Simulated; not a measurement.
Runs of the program on TiZn3. It takes space group Pm-3m (No. 221, cubic). The conventional cell has a = 3.881 Å, b = 3.881 Å, c = 3.881 Å, α = 90.00°, β = 90.00°, γ = 90.00°. Zn (site symmetry 4/mmm) is surrounded by 8 Zn at 2.74 Å and 4 Ti at 2.74 Å. Ti (site symmetry m-3m) is surrounded by 12 Zn at 2.74 Å. The cell comes from a database or a generator and needn't be the stable form of this composition.

```csv
level,cutoff (eV),gap on the mesh (eV),pressure (GPa)
RPBE,420,none,7.0
LDA,420,none,(b)
revPBE,420,none,6.0
PBEsol,420,none,-2.1
r2SCAN,500,none,-0.2
PBE,420,none,3.4
BLYP,420,none,(a)
```

Alike in all rows: task band structure; potentials or basis built-in PAW; no spin polarisation; cell as given; k mesh 5 × 5 × 5; smearing fermi-dirac 0.05 eV.

Question: Fill in the values left out.

Answer: (a) 8.8; (b) -6.4.

Caveats: the PAW data sets come from PBE, with cores solved anew for the run's functional, which leaves a small shift of forces and pressure (some runs).

A gap of «none» marks a metal or a gap under the smearing width.

Cost: 7 timed runs behind this (inputs of 4 atoms) took 3.1 to 6.7 s of wall time each (median 3.6 s), on 2 threads of Arm Neoverse V1. Of these: PBE band structure, 3.1 s; r2SCAN band structure, 6.7 s. This isn't a like-for-like benchmark. The hosts were shared, and the program was a development build.
